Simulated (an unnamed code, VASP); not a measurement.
Zn in VASP and in the unnamed code

```
Zn
1.0
     2.61697    0.00000    0.00000
    -1.30849    2.26817    0.00000
     0.00000    0.00000   27.15879
Zn
6
Cartesian
  0.0000 1.5394 7.5000
  0.0000 0.0523 9.9164
  0.0000 1.5917 12.3584
  1.3085 0.8630 14.8004
  0.0000 1.6440 17.2168
  1.3085 0.9153 19.6588
```

The slab is cut from a database's or a generator's crystal, which needn't be the stable form of the element.

Alike in both runs: functional PBE; k mesh 12 × 12 × 1; occupations fermi-dirac, width 0.05 eV; no spin polarisation.

```csv
,VASP,unnamed code
version,VASP 6.6.1,unnamed code
potentials or method,"VASP PAW PBE potentials, release 64 (Zn)",unnamed-code PAW
plane-wave cutoff (eV),520,420
valence electrons in the cell,72,72
task,work function,single point
```

```tsv
	VASP	unnamed code	unnamed code less VASP
gap on the k mesh at the Fermi level (eV)	none	none	-
rms of the force components (eV/Å)	0.065	0.061	-0.0034
work function, face that differs most (eV)	3.53	4.05	+0.516
```

Atom by atom the forces differ by 0.003 eV/Å (rms over components). A gap of «none» marks a metal or a gap that the smearing closes.

Run times:

- unnamed code: 21 s of wall time on 4 threads of an Arm Neoverse N1, started by `dft run input.yaml --threads 4 --pin off --max-ram 11264MiB --backend cpu --events-out ev --progress --plain --runs-dir out`.

Each run was timed once on a host shared with other jobs, which can slow it. A run may also have computed things that aren't shown. The unnamed code was a development build.
